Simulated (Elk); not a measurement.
Deep levels in Sm

```
CELL_PARAMETERS angstrom
-1.81730 1.81730 2.56099
1.81730 -1.81730 2.56099
1.81730 1.81730 -2.56099
ATOMIC_POSITIONS crystal
Sm 0.00000 0.00000 0.00000
```

Structure from Materials Project entry mp-21377 (possibly hypothetical), not relaxed further.

Where the f shell is localised, expect the real compound to differ from this run without U.

Runs of this kind can end on a higher state of the open shell or of the magnetic order, so this needn't be the ground state of the method.

The calculation used DFT, PBE, all-electron APW+lo, Dirac cores, scalar-relativistic bands (Elk 11.2.3 with local patches).

Numerical set-up: a Γ-centred 13×13×13 k mesh, Fermi–Dirac smearing of 0.0544 eV, R·Kmax = 8 on the mean sphere radius, lmax = 10, spin-polarised from start moments Sm up, ending with a cell moment of 6.77 μB; no run of a second program bears this one out, and levels, gaps and moments can depend on Elk's basis and start.

Levels are Kohn–Sham eigenvalues in eV below the Fermi level. Cores are solved by the Dirac equation on point nuclei, without Breit or QED terms; the bands are scalar-relativistic. These are initial-state values: measured binding energies are usually larger (except deep s levels of the heaviest atoms), while splittings and shifts carry over better.

Sm (sphere radius 2.80 bohr, 60.14 e inside): 1s 46630.4, 2s 7613.1, 2p1/2 7215.4, 2p3/2 6612.5, 3s 1665.35, 3p1/2 1494.33, 3p3/2 1372.26, 3d3/2 1075.91, 3d5/2 1049.40, 4s 327.92, 4p1/2 262.34, 4p3/2 235.50, 4d3/2 127.62, 4d5/2 122.82

What are the spin–orbit splittings of the core shells of Sm?

2p 602.9 eV, 3p 122.1 eV, 3d 26.5 eV, 4p 26.8 eV, 4d 4.8 eV.

The Elk run behind this took 6 min (wall time) on one thread (processor not recorded).
